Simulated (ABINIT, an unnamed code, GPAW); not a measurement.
# Measured and computed band gap of 9 crystals

Computed band gap (eV) beside measured values. Gaps hold for the cell as given (a database cell, not always the measured one). They are the smaller of the mesh's gap and, where one was run, the band path's. Brackets give the space group and the cell's volume in Å³ per atom. Spin polarisation and spin-orbit coupling are off unless named.

- PBE: unnamed code (all-electron LAPW, scalar-relativistic) for PbSe, BN, GaN, C, PbTe; ABINIT (JTH PAW PBE v2.0) for SiC, MgO, GaAs; GPAW (GPAW PAW data sets (gpaw-data 1.2.1)) for ZnS; cutoffs 463 to 626 eV for plane waves; k meshes of 108 to 2197 points
- RPBE: GPAW (the program's PAW data sets (release 1.2.1) made for this functional) for ZnS, BN, C, PbTe, SiC, MgO; the unnamed code (all-electron LAPW, scalar-relativistic) for PbSe, GaN, GaAs; cutoffs 600 to 800 eV for plane waves; k meshes of 108 to 2197 points

| crystal | measured | T (K) | PBE | RPBE |
| --- | --- | --- | --- | --- |
| PbSe (Fm-3m; 28.67) | 0.28 | 300 | 0.29 | 0.37 |
| ZnS (P6_3mc, 4 atoms; 19.60) | 3.91 | 4 | 2.24 | 2.41 |
| BN (F-43m; 5.96) | 6.4 | 300 | 4.46 | 4.50 |
| GaN (F-43m; 11.44) | 3.3 | 0 | 1.73 | 1.78 |
| C (Fd-3m; 5.67) | 5.47 | 300 | 4.15 | 4.13 |
| PbTe (Fm-3m; 33.73) | 0.19 | 4 | 0.73 | 0.75 |
| SiC (F-43m; 10.35) | 2.42 | - | 1.36 | 1.36 |
| MgO (Fm-3m; 9.22) | 7.77 | 295 | 4.86 | 5.00 |
| GaAs (F-43m; 22.59) | 1.52 | 1 | 0.51 | 0.65 |
| mean error (eV) |  |  | -1.21 | -1.15 |
| mean absolute error (eV) |  |  | 1.34 | 1.29 |

Measured values are compiled from printed reference works, often rounded. A dash under T means that the source gives none. Measured gaps of wide-gap crystals can be optical edges, which lie under the fundamental gap.

Mean absolute errors: RPBE 1.29, PBE 1.34 eV; mean signed errors: PBE -1.21, RPBE -1.15 eV. The worst miss is PBE on MgO (-2.91 eV). PBE: semilocal functionals lack the derivative discontinuity, so their gaps mostly come out too small (the value errs the other way in PbTe). RPBE: semilocal functionals lack the derivative discontinuity, so their gaps mostly come out too small (the value errs the other way in PbSe, PbTe). The runs are for a static lattice, while the measurements hold temperature and zero-point motion. No column holds spin-orbit coupling, which bears on the band edges of PbSe, PbTe, GaAs and lowers the gaps of lead salts by tenths of an eV. Semilocal gaps of lead salts at or over the measured ones come from the missing coupling. Columns can differ in programs, potentials, basis sets and cutoffs within a row, which adds scatter of its own. Where several set-ups ran one level, the entry is one near their median; a run lay far from it for GaN, BN, MgO, C, GaAs, PbTe.

Wall times: PBE band structure in the unnamed code (5 runs, 2 atoms), 3.8 to 38 s each; RPBE band structure in the unnamed code (3 runs, 2 atoms), 11 to 22 s each. They ran on one thread of various AMD EPYC, Arm Neoverse and Intel Xeon processors. The hosts were shared, so the times are rough. The unnamed code was a development build.
